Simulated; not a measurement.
# BH₃ on several surfaces: where does it stick?

Plane-wave DFT, PBE+D3(BJ), scalar-relativistic PAW potentials, cutoff 420 eV, no spin-orbit coupling; no spin polarisation. One BH₃ on the relaxed slab of each surface, relaxed from 2 to 3 starts; the lowest end is kept. E_ads counts from the clean slab and the free molecule, negative is bound, no zero-point or thermal terms.

```csv
surface,area per molecule (Å²),slab thickness (Å)
"Rh (Fm-3m)(100), top plane Rh",29,5.7
"Mo (Im-3m)(100), top plane Mo",39,6.3
"Pt (Fm-3m)(111), top plane Pt",27,4.5
"MgO (Fm-3m)(100), top plane MgO",35,6.3
```

Task: Order the surfaces by binding, and say what becomes of the molecule.

Result:
| surface | E_ads (eV) | ends as | lowest atom over the slab (Å) |
| --- | --- | --- | --- |
| Mo (Im-3m)(100), top plane Mo | -4.27 | one piece | 0.79 |
| Rh (Fm-3m)(100), top plane Rh | -3.75 | BH + H + H | 0.50 |
| Pt (Fm-3m)(111), top plane Pt | -3.10 | BH + H + H | 1.28 |
| MgO (Fm-3m)(100), top plane MgO | -2.13 | one piece | 1.53 |

Task: What does that mean for selective growth or etching at 600 K?

Result: Where it stays in one piece the residence time is τ = 10⁻¹³ s × exp(−E_ads/k_BT): Mo (Im-3m)(100), top plane Mo 10^23 s, MgO (Fm-3m)(100), top plane MgO 10^5 s. Times of over a second mean that it doesn't desorb within a process step: it stays, reacts or is displaced. Where it came apart without a barrier in the relaxation, the energy is that of a reaction, and the way back is recombination. The spread of 2.14 eV between the strongest and the weakest surface is 41 k_BT, which favours Mo (Im-3m)(100), top plane Mo. Selectivity in a process also hangs on barriers, coverage, defects and the groups that really cover the surface; few starts were tried, so lower ends can exist.

Spin-orbit coupling, left out, matters for the members with heavy elements. Slabs are thin, meshes coarse (errors of a tenth or two of an eV), and their faces ideal or simply closed, not reconstructed as in a reactor.

Cost: about 480 core-minutes for the runs cited, on Arm Neoverse V1, Intel Xeon 6975P-C (Granite Rapids) (shared hosts).